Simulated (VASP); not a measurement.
A run of VASP 6.6.1:

The input INCAR:

```
PREC = Accurate
ENCUT = 520
EDIFF = 1E-6
ISMEAR = 0
SIGMA = 0.1
LREAL = Auto
LASPH = True
NELM = 100
ALGO = Fast
ISIF = 2
LWAVE = False
LCHARG = False
GGA = PS
NBANDS = 87
ISYM = 0
```

File KPOINTS:

```
Automatic mesh
0
Gamma
  2 2 2
  0.5 0.5 0.5
```

The input POSCAR:

```
TaP
1.0
   -4.9804532931     -2.8754660495     -3.3120109500
    0.0000000000      5.7509320990     -3.3120109500
    4.9804532931     -2.8754660495     -3.3120109500
Ta P
9 9
Direct
    0.4444444444      0.1111111111      0.4444444444
    0.4444444444      0.4444444444      0.1111111111
    0.1111111111      0.1111111111      0.7777777778
    0.4444444444      0.7777777778      0.7777777778
    0.1111111111      0.4444444444      0.4444444444
    0.7777777778      0.1111111111      0.1111111111
    0.1111111111      0.7777777778      0.1111111111
    0.7777777778      0.4444444444      0.7777777778
    0.7777777778      0.7777777778      0.4444444444
    0.1666666667      0.1666666667      0.1666666667
    0.1666666667      0.5000000000      0.8333333333
    0.8333333333      0.1666666667      0.5000000000
    0.1666666667      0.8333333333      0.5000000000
    0.8333333333      0.5000000000      0.1666666667
    0.5000000000      0.1666666667      0.8333333333
    0.8333333333      0.8333333333      0.8333333333
    0.5000000000      0.5000000000      0.5000000000
    0.5000000000      0.8333333333      0.1666666667
```

Potentials or basis: VASP PAW PBE potentials, release 64 (Ta_pv, P).

Run with:

```console
$ cat potpaw_PBE.64/Ta_pv/POTCAR potpaw_PBE.64/P/POTCAR > POTCAR
$ mpirun -np 1 vasp_std > vasp.out
```

Hardware: 1 thread of Intel(R) Xeon(R) Platinum 8488C (Sapphire Rapids) (shared host).

Task: Estimate the wall time of this run.

Result: Run time: 4.5 min on 1 thread of Intel(R) Xeon(R) Platinum 8488C (Sapphire Rapids), with other jobs on the host, peak memory 0.38 GiB. Counts: scf iterations 27, k points 4.
